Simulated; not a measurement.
# RhCl3: the cost of one run

Computed with an electronic-structure code (DFT LDA+U (U_eff = 2 eV on Rh d), plane waves, PAW, unless a step's input says otherwise).

### Step 1. The starting structure

Symmetry: C2/m, No. 12, monoclinic system. The conventional cell has a = 5.950 Å, b = 10.300 Å, c = 6.030 Å, α = 90.00°, β = 109.20°, γ = 90.00°. Around Rh (site symmetry 2) lie 6 Cl at 2.29 to 2.31 Å. Around Cl (site symmetry m) lie 2 Rh at 2.31 Å. Cl (site symmetry 1) has 2 Rh at 2.29 to 2.30 Å as nearest neighbours.

Coordinates:

```cif
data_structure
_symmetry_space_group_name_H-M 'P 1'
_symmetry_Int_Tables_number 1
_cell_length_a 5.9475
_cell_length_b 5.9475
_cell_length_c 6.0300
_cell_angle_alpha 99.468
_cell_angle_beta 99.468
_cell_angle_gamma 119.973
_cell_volume 174.50
loop_
_atom_site_label
_atom_site_type_symbol
_atom_site_fract_x
_atom_site_fract_y
_atom_site_fract_z
_atom_site_occupancy
Rh1 Rh 0.83300 0.16700 0.00000 1
Rh2 Rh 0.16700 0.83300 0.00000 1
Cl1 Cl 0.22600 0.22600 0.21900 1
Cl2 Cl 0.77400 0.77400 0.78100 1
Cl3 Cl 0.07500 0.42500 0.78100 1
Cl4 Cl 0.57500 0.92500 0.21900 1
Cl5 Cl 0.92500 0.57500 0.21900 1
Cl6 Cl 0.42500 0.07500 0.78100 1
```

Magnetic order typed: opposed in the cell.

### Step 2. From atoms, symmetry kept, no search

The input, input.yaml:

```yaml
crystal:
  lattice:
    - [2.97500015, -5.15000026, 0.0]
    - [2.97500015, 5.15000026, 0.0]
    - [-1.9830701, 0.0, 5.69459028]
  atoms:
    - { symbol: Rh, position: [0.833, 0.167, 0.0], spin: 4.0 }
    - { symbol: Rh, position: [0.167, 0.833, 0.0], spin: -4.0 }
    - { symbol: Cl, position: [0.226, 0.226, 0.219] }
    - { symbol: Cl, position: [0.774, 0.774, 0.781] }
    - { symbol: Cl, position: [0.075, 0.425, 0.781] }
    - { symbol: Cl, position: [0.575, 0.925, 0.219] }
    - { symbol: Cl, position: [0.925, 0.575, 0.219] }
    - { symbol: Cl, position: [0.425, 0.075, 0.781] }
basis:
  ecutwfc: 420
  ecutrho_ratio: 4
kpoints:
  mp_grid: { grid: [4, 4, 4] }
hamiltonian:
  xc: lda
  hubbard:
    sites: [{ site: 0, l: d, u_eff: 2.0 }, { site: 1, l: d, u_eff: 2.0 }]
scf:
  occupations: { method: gaussian, width: 0.05 }
  lower_state_search: "off"
  max_iter: 150
output:
  forces: true
  stress: true
  eigenvalues: true
  populations: true
  hubbard: { sites: [{ site: 0, l: d }, { site: 1, l: d }] }
magnetization:
  spin_polarized: true
```

Started as:

```bash
$ dft run input.yaml --threads 4 --pin off --max-ram 6144MiB --backend cpu --events-out ev --progress --plain --runs-dir out
```

**Question.** How long does this run take on 4 threads of Arm Neoverse V2, shared host, and how much memory does it need?

About 14 s, with a peak of 0.7 GiB.
